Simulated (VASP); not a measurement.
BeTe, 8 atoms in the cell. Symmetry: Cm, No. 8, monoclinic system. The conventional cell has a = 6.922 Å, b = 3.997 Å, c = 13.621 Å, α = 90.00°, β = 104.72°, γ = 90.00°. Be (site symmetry m) is surrounded by 3 Te at 2.45 Å. Be (site symmetry m) has 4 Te at 2.45 to 2.46 Å as nearest neighbours. Around Be (site symmetry m) lie 4 Te at 2.45 to 2.46 Å. Around Be (site symmetry m) lie 4 Te at 2.45 to 2.46 Å. Te (site symmetry m) has 3 Be at 2.45 Å as nearest neighbours. Around Te (site symmetry m) lie 4 Be at 2.45 to 2.46 Å. Around Te (site symmetry m) lie 4 Be at 2.45 to 2.46 Å. Te (site symmetry m) has 4 Be at 2.45 to 2.46 Å as nearest neighbours. The cell comes from a database or a generator and needn't be the stable form of this composition. The cell isn't the ideal one: the crystal above the cut slid by 0.5 of the vector 1 a1 + 1 a2 (6.922 Å).

* Program: VASP 6.6.1
* Task: single point
* Functional: PBEsol
* Potentials or basis: VASP PAW PBE potentials, release 64 (Be, Te)
* Cutoff: 520 eV
* k mesh: 8 × 8 × 2
* Occupations: gaussian, width 0.05 eV
* Spin: no spin polarisation
* Dipole correction: no
* Further INCAR settings: ALGO = Fast; EDIFF = 1e-06; NBANDS = 26

Potentials or basis: VASP PAW PBE potentials, release 64 (Be, Te).

Command:

```bash
$ cat potpaw_PBE.64/Be/POTCAR potpaw_PBE.64/Te/POTCAR > POTCAR
$ mpirun -np 1 vasp_std > vasp.out
```

Hardware: 1 thread of Intel(R) Xeon(R) Platinum 8375C CPU @ 2.90GHz (Ice Lake), on a shared host.

Task: How long does it take, and how much memory?

Result: Wall time 5.8 min on 1 thread of Intel(R) Xeon(R) Platinum 8375C CPU @ 2.90GHz (Ice Lake), on a shared host, peak memory 0.39 GiB. Counts: scf iterations 13, k points 42.
